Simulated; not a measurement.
# YSe: hydrostatic pressure series

Computed with DFT r2SCAN, scalar-relativistic, plane waves, PAW. Run with 500 eV cutoff, 12×12×12 k-mesh, Gaussian smearing of 0.10 eV, no spin polarisation.

The relaxed crystal:

```
CELL_PARAMETERS angstrom
0.00000 2.87952 2.87952
2.87952 0.00000 2.87952
2.87952 2.87952 0.00000
ATOMIC_POSITIONS crystal
Y 0.00000 0.00000 0.00000
Se 0.50000 0.50000 0.50000
```

Cell and atoms are relaxed at each pressure within the symmetry of the start, at zero temperature, so transitions that lower the symmetry aren't seen. The k-mesh given is that at zero pressure and may differ at others. a, b and c are the lengths of the cell vectors above.

A cell with an odd number of electrons and no spin polarisation is a metal by construction and may be lower with spin.

```csv
P (GPa),V (Å³/atom),V/V0,a (Å),b (Å),c (Å)
-2,24.48,1.025,4.107,4.107,4.107
0,23.88,1.000,4.072,4.072,4.072
2,23.34,0.978,4.042,4.042,4.042
5,22.64,0.948,4.001,4.001,4.001
10,21.68,0.908,3.943,3.943,3.943
20,20.23,0.847,3.853,3.853,3.853
40,18.27,0.765,3.725,3.725,3.725
```

What bulk modulus and pressure derivative fit these points?

A third-order Birch–Murnaghan fit gives B0 = 85 GPa and B0' = 4.2.

Time and hardware: 7 of the runs behind this (inputs of 2 atoms) took 23 to 43 s of wall time each (median 37 s), on one thread of Arm Neoverse V1 or virtual AMD Turin (Zen 5). Among them: r2SCAN cell relaxation, 39 s. The hosts were shared with other jobs. The program was a development build.
